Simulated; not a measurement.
**Infrared modes and screening in AlGaN2 (P3m1)**

Perturbation theory with PBEsol on the PBEsol cell, ground state and force constants on a 9×9×4 mesh. (Simulation; spin polarisation is off.)

Space group P3m1 (No. 156), trigonal; conventional cell a = 3.147 Å, c = 5.096 Å, 10.93 Å³ an atom. Al has 4 N at 1.90–1.91 Å; Ga has 4 N at 1.93–1.96 Å; N has 3 Al at 1.91 Å and 1 Ga at 1.96 Å; N has 1 Al at 1.90 Å and 3 Ga at 1.93 Å.

```cif
data_structure
_symmetry_space_group_name_H-M 'P 1'
_symmetry_Int_Tables_number 1
_cell_length_a 3.1467
_cell_length_b 3.1467
_cell_length_c 5.0963
_cell_angle_alpha 90.000
_cell_angle_beta 90.000
_cell_angle_gamma 120.000
_cell_volume 43.70
loop_
_atom_site_label
_atom_site_type_symbol
_atom_site_fract_x
_atom_site_fract_y
_atom_site_fract_z
_atom_site_occupancy
Al1 Al 0.00000 0.00000 0.99954 1
Ga1 Ga 0.66667 0.33333 0.49722 1
N1 N 0.66667 0.33333 0.11254 1
N2 N 0.00000 0.00000 0.62709 1
```

Optical modes without the longitudinal term:

| ω (cm⁻¹) | degeneracy | IR intensity, summed over the level ((D/Å)²/amu) |
| --- | --- | --- |
| 181 | 2 | 0.04 |
| 414 | 1 | 2.58 |
| 563 | 2 | 26.25 |
| 589 | 1 | 29.57 |
| 637 | 2 | 32.36 |
| 698 | 1 | 1.10 |

The zone-centre optical frequencies run from 181 to 698 cm⁻¹, none imaginary (the rest of the zone wasn't tested). With the long-range field the highest mode reaches 809 cm⁻¹. By the program's warning the force constants, and with them frequencies and ε⁰, aren't converged on this mesh. Of the real levels 6 are infrared active, the strongest at 637 cm⁻¹.

ε∞: 5.11 along x and y, 5.28 along z. With the ions relaxed, ε⁰ is 9.1 along x and y, 10.3 along z. Born charges, averaged over directions: Al +2.62, Ga +2.61, N -2.67 to -2.56 e.

For comparison, on the r2SCAN cell the mean ε∞ is 4.76 with r2SCAN (ground state on 9×9×4; least gap 3.39 eV), 5.09 with PBE (ground state on 9×9×4; least gap 2.90 eV).

Cost: 8 timed runs behind this took 5.5 s to 2.1 min of wall time each (median 19 s), on 2 threads of Arm Neoverse V2. Among them: PBE band structure (4 atoms), 5.5 s; r2SCAN single point (4 atoms), 9.3 s; PBE relaxation (4 atoms), 15 s; PBEsol relaxation (4 atoms), 15 s; r2SCAN relaxation (4 atoms), 23 s; PBEsol phonon run, 79 s. Launch command: `dft run input.yaml --threads 2 --pin off --max-ram 2211MiB --backend cpu --events-out ev --progress --plain --runs-dir out`. Each time covers all that its run computed. The hosts were shared, and the program was a development build.
